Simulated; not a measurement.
**LiCaGaF₆, one structure, two calculations**

Cell: a computed structure from the Materials Project (it need not be an observed phase), atoms as given.

Space group P-31c (No. 163); a = 5.1702, c = 9.8781 Å, γ = 120.00°.

| site | Wyckoff | site symmetry | x | y | z |
| --- | --- | --- | --- | --- | --- |
| Li | 2c | 3.2 | 0.3333 | 0.6667 | 0.2500 |
| Ca | 2b | -3.. | 0.0000 | 0.0000 | 0.0000 |
| Ga | 2d | 3.2 | 0.6667 | 0.3333 | 0.2500 |
| F | 12i | 1 | 0.9809 | 0.3470 | 0.1403 |

One atom of each set is listed.

First run. Computed with an electronic-structure code: DFT, PBE, plane waves and PAW, scalar-relativistic, 420 eV cutoff, Γ-centred 5×5×2 k-points, Fermi–Dirac smearing 0.02 eV.

| site | V_zz (10²¹ V/m²) | η |
| --- | --- | --- |
| Ca | -0.85 | 0.00 |
| Ga | 0.60 | 0.00 |
| F | 8.93 | 0.39 |

Second run. The same atoms and settings, except that the cutoff is 550 eV.

Problem. Given the first result, estimate the second.

Solution. 

```
site   V_zz     η  change of V_zz
  Ca  -0.84  0.00           +0.01
  Ga   0.60  0.00            0.00
   F   8.96  0.39           +0.03
```

No V_zz moves by more than 0.03. In per cent, |V_zz| changes by -1 on Ca, 0 on Ga, 0 on F (all sites that start above 0.5). Sites with |V_zz| of 0.02 or less aren't listed.

Time and hardware: of two timed runs behind this (inputs of 18 atoms), the shorter took 20 s of wall time and the longer 33 s, on one thread of Arm Neoverse V1. Launch command: `dft run input.yaml --threads 1 --pin off --max-ram 2560MiB --backend cpu --events-out ev --progress --plain --runs-dir out`. The hosts were shared, so the times are rough. The program was a development build.
